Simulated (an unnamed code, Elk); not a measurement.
Ag (P6_3/mmc): two all-electron programs compared

```
CELL_PARAMETERS angstrom
2.93000 0.00000 0.00000
-1.46500 2.53745 0.00000
0.00000 0.00000 4.79000
ATOMIC_POSITIONS crystal
Ag 0.33333 0.66667 0.25000
Ag 0.66667 0.33333 0.75000
```

Cell and positions are as listed in the database, not relaxed. Both programs use LDA, scalar-relativistic bands, a 10×10×6 mesh for the density and a 20×20×12 mesh for the levels. Elk 11.2.3 with local patches: APW+lo, RKmax 7.5, extra and conduction local orbitals on the fine mesh. The unnamed code: LAPW with a basis error target of 1 meV/atom.

(1) How do the interband spectra along x compare, as means of ε₂ over windows of 3 eV (independent particles; Gaussian lines of σ = 0.15 eV in the unnamed code, Lorentzian lines of half width 0.14 eV in Elk)?

(2) And the Drude plasma energy along x?

Results:

(1) 

```tsv
window (eV)	Elk	unnamed code	unnamed code/Elk
3 to 6	3.63	3.82	1.05
6 to 9	2.01	1.98	0.99
9 to 12	2.19	2.24	1.02
12 to 15	1.50	1.49	0.99
15 to 18	1.66	1.68	1.01
```

Lorentzian tails move some weight between windows, most of all next to a gap or a strong peak.

(2) Elk's sum at the mesh points (smearing 0.14 eV) gives 8.74 eV, the unnamed code's at the mesh points (smearing 0.027 eV) 11.24 eV, and a sum over the unnamed code's slopes with each state quadratic over its cell 8.85 eV. Sums at mesh points hang on mesh and smearing, so their spread is mostly sampling and not basis.

Known limits: cell far from its zero-pressure volume under this functional; filled d bands lie too high at this level, so their transitions start too early; these sums move with the mesh, by several per cent and more for small sheets.

Wall time of the runs with 2 atoms in the input: LDA band structure in the unnamed code, 2.9 min on one thread of Arm Neoverse V2. Each time covers all that its run computed. The hosts were shared with other jobs. The unnamed code was a development build.
